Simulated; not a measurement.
# Si: frozen-core PAW against all-electron methods

```yaml
crystal:
  lattice:
    - [3.83132, 0.00000, 0.00000]
    - [-1.91566, 3.31802, 0.00000]
    - [0.00000, 0.00000, 6.33262]
  atoms:
    - { symbol: Si, position: [0.33333, 0.66667, 0.06301] }
    - { symbol: Si, position: [0.66667, 0.33333, 0.56301] }
    - { symbol: Si, position: [0.33333, 0.66667, 0.43699] }
    - { symbol: Si, position: [0.66667, 0.33333, 0.93699] }
```

Atom numbers follow the list: Si1, Si2, Si3, Si4.

Conventional cell: a = 3.831 Å, b = 3.831 Å, c = 6.333 Å, α = 90.00°, β = 90.00°, γ = 120.00°. Around Si (atom 1) lie 4 Si at 2.35 to 2.37 Å.

Structure from Materials Project entry mp-165 (possibly hypothetical), not relaxed further.

Levels of theory: DFT, r2SCAN, PAW with the program's default frozen-core files, scalar-relativistic; DFT, r2SCAN, all-electron PAW with datasets made for the crystal, scalar-relativistic; DFT, r2SCAN, all-electron LAPW, scalar-relativistic.

For PAW: a Γ-centred 7×7×4 k mesh, Fermi–Dirac smearing of 0.03 eV, cutoff 500 eV, no spin polarisation; the PAW files were made with PBE, and the program remakes their frozen cores for this functional. The crystal-made all-electron datasets (AE datasets) take a cutoff of 180 eV at this cell. LAPW targets a basis error of 1 meV/atom. The runs share mesh, smearing and spin set-up. Plane-wave (PAW) pressures include the program's estimate of the Pulay term.

Stress and pressure are positive in compression.

Levels count from the top of the valence band.

```csv
quantity,PAW,AE datasets,LAPW
pressure (GPa),0.20,0.20,0.21
stress xx (GPa),0.16,0.16,0.17
stress zz (GPa),0.29,0.29,0.30
band gap (eV),0.599,0.603,0.603
highest filled level at A (eV),-0.985,-0.985,-0.985
lowest empty level at A (eV),2.133,2.136,2.136
highest filled level at K (eV),-3.498,-3.498,-3.498
lowest empty level at K (eV),0.974,0.978,0.978
highest filled level at L (eV),-2.562,-2.562,-2.562
lowest empty level at L (eV),1.141,1.144,1.144
field gradient Vzz at Si1 (10²¹ V/m²),0.42,0.43,–
```

PAW's pressure differs from the LAPW value by about 0.01 GPa or less.

Run times: 3 timed runs behind this (inputs of 4 atoms) took 12 to 51 s of wall time each, on one thread (processor not recorded). Launch command: `dft run input.yaml --threads 1 --pin off --max-ram 3072MiB --backend cpu --events-out ev --progress --plain --runs-dir out`. The program was a development build.
